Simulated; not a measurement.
# ZrS2: a jump of Na

Method: DFT PBE, scalar-relativistic, plane waves, PAW. Run with 420 eV cutoff, 2×2×2 k-mesh, shifted by half a step, Gaussian smearing of 0.02 eV, no spin polarisation.

In a supercell of 24 host sites with charge +1, interstitial Na hops to an equivalent place, moving 2.10 Å between the relaxed ends. Climbing-image nudged elastic band at fixed cell with images 0 (start) to 6 (end), the path measured over all atoms, converged to 0.05 eV/Å; the order of the saddle wasn't checked, and the small cell leaves errors of about a tenth of an eV. At the top the atom squeezes straight between two others, where symmetry can hold a band on a ridge, so a bent path, such as one by way of a neighbouring hole, may have a much lower barrier.

Command:

```bash
dft run input.yaml --threads 4 --pin off --max-ram 10240MiB --backend cpu --events-out ev --progress --plain --runs-dir out
```

Input:

```yaml
crystal:
  lattice:
    - [-5.5278126792, -3.1914841384, 6.7579064593]
    - [-5.5278126792, -3.1914841384, -6.7579064593]
    - [9.213021132, -3.1914841384, 0.0]
  atoms:
    - { symbol: Zr, position: [0.8754351228, 0.8726886394, 0.2475755928] }
    - { symbol: Zr, position: [0.7314491519, 0.7697257249, 0.4960256416] }
    - { symbol: Zr, position: [0.5128289896, 0.4922428545, 0.0028080845] }
    - { symbol: Zr, position: [0.6096320493, 0.6421893415, 0.750016377] }
    - { symbol: Zr, position: [0.3777462007, 0.3752110885, 0.2523887181] }
    - { symbol: Zr, position: [0.2599840674, 0.2395202747, 0.4971973454] }
    - { symbol: Zr, position: [-0.0145646567, 0.0238212954, 0.004082118] }
    - { symbol: Zr, position: [0.1342724713, 0.1138598831, 0.7499943127] }
    - { symbol: S, position: [0.1084241865, 0.3285494961, 0.265175078] }
    - { symbol: S, position: [0.9835476547, 0.1852880586, 0.5000056873] }
    - { symbol: S, position: [0.7181353026, 0.9524915929, 0.0072224502] }
    - { symbol: S, position: [0.8530043152, 0.0833245294, 0.7499877294] }
    - { symbol: S, position: [0.5933632129, 0.813295618, 0.2348399522] }
    - { symbol: S, position: [0.4609471851, 0.6953485819, 0.4928380393] }
    - { symbol: S, position: [0.2334785039, 0.435314119, -9.52268e-05] }
    - { symbol: S, position: [0.3461978134, 0.5585890772, 0.7500290198] }
    - { symbol: S, position: [0.773389767, 0.5630349559, -0.0094448379] }
    - { symbol: S, position: [0.6549145179, 0.446375395, 0.2631741111] }
    - { symbol: S, position: [0.4064266947, 0.1774704048, 0.7499828283] }
    - { symbol: S, position: [0.5327566761, 0.3225285516, 0.5094093623] }
    - { symbol: S, position: [0.2674355786, 0.059297355, 0.0049660157] }
    - { symbol: S, position: [0.1417947873, 0.9332693249, 0.236850867] }
    - { symbol: S, position: [0.8802007006, 0.7098275801, 0.7500662344] }
    - { symbol: S, position: [0.0125474703, 0.8043010319, 0.4950931787] }
    - { symbol: Na, position: [0.0537834452, 0.5086077437, 0.7497942395] }
total_charge: 1
basis:
  ecutwfc: 420
  xc_grid: 2
kpoints:
  mp_grid: { grid: [2, 2, 2], shift: [0.5, 0.5, 0.5] }
hamiltonian:
  xc: pbe
scf:
  occupations: { method: gaussian, width: 0.02 }
output:
  forces: true
neb:
  images: 5
  f_tol: 0.05
  max_iterations: 70
  order_check: false
  final_atoms:
    - { symbol: Zr, position: [0.864979095, 0.88556523, 0.2528080845] }
    - { symbol: Zr, position: [0.74714047, 0.7498869534, 0.4975755928] }
    - { symbol: Zr, position: [0.5153843277, 0.4828270356, 1.6377e-05] }
    - { symbol: Zr, position: [0.612213278, 0.6326770707, 0.7471973454] }
    - { symbol: Zr, position: [0.3936467747, 0.3552608226, 0.254082118] }
    - { symbol: Zr, position: [0.2496425174, 0.2521776296, 0.5023887181] }
    - { symbol: Zr, position: [-0.0092781585, 0.0111344296, -5.6873e-06] }
    - { symbol: Zr, position: [0.1395764898, 0.1012999167, 0.7460256416] }
    - { symbol: S, position: [0.1125304371, 0.3206686607, 0.2549660157] }
    - { symbol: S, position: [0.9832595932, 0.1917987161, 0.5131741111] }
    - { symbol: S, position: [0.7185561335, 0.9475124235, -1.71717e-05] }
    - { symbol: S, position: [0.8575457084, 0.0657921468, 0.7450931787] }
    - { symbol: S, position: [0.5921653951, 0.8025202062, 0.2405551621] }
    - { symbol: S, position: [0.4700560797, 0.6785815421, 0.486850867] }
    - { symbol: S, position: [0.2448655338, 0.4152386543, 6.62344e-05] }
    - { symbol: S, position: [0.3516526861, 0.5618808106, 0.7594093623] }
    - { symbol: S, position: [0.7788312064, 0.5664399426, 2.90198e-05] }
    - { symbol: S, position: [0.6640871475, 0.4297308572, 0.2572224502] }
    - { symbol: S, position: [0.4068908542, 0.1724894574, 0.7428380393] }
    - { symbol: S, position: [0.5317508915, 0.3116255819, 0.515175078] }
    - { symbol: S, position: [0.2719834142, 0.0416632, -1.22706e-05] }
    - { symbol: S, position: [0.1414262692, 0.9395906541, 0.2499047732] }
    - { symbol: S, position: [0.8914580325, 0.6897176287, 0.7500056873] }
    - { symbol: S, position: [0.0164767393, 0.7965443342, 0.4848399522] }
    - { symbol: Na, position: [0.0710107943, 0.6161864958, 0.9997942395] }
```

Course of the band:

| iteration | largest band force (eV/Å) | climbing image | energies over image 0 (eV) |
| --- | --- | --- | --- |
| 1 | 0.814 | none | 0.000 0.082 0.231 0.303 0.232 0.082 0.000 |
| 2 | 0.284 | 3 | 0.000 0.060 0.180 0.239 0.181 0.061 0.000 |
| 3 | 0.083 | 3 | 0.000 0.037 0.129 0.179 0.129 0.037 0.000 |
| 4 | 0.098 | 3 | 0.000 0.033 0.121 0.171 0.122 0.034 0.000 |
| 5 | 0.087 | 3 | 0.000 0.031 0.118 0.169 0.118 0.032 0.000 |
| 6 | 0.050 | 3 | 0.000 0.030 0.115 0.166 0.116 0.031 0.000 |
| 7 | 0.020 | 3 | 0.000 0.030 0.114 0.165 0.115 0.030 0.000 |

Final band:

```
image path (Å) E − E(0) (eV) Na x (Å) Na y (Å) Na z (Å) force on Na (eV/Å)
    0      0.00          0.000     3.799    -4.188    -3.074                0.01
    1      0.39          0.030     4.059    -4.331    -3.115                0.14
    2      0.79          0.114     4.345    -4.536    -3.231                0.22
    3      1.18          0.165     4.615    -4.777    -3.380                0.01
    4      1.57          0.115     4.881    -5.021    -3.528                0.22
    5      1.96          0.030     5.157    -5.236    -3.643                0.15
    6      2.36          0.000     5.412    -5.384    -3.684                0.01
```

Barrier 0.17 eV. The run took 11 min on 4 threads of Arm Neoverse V1 (shared host), peak memory 3.3 GiB.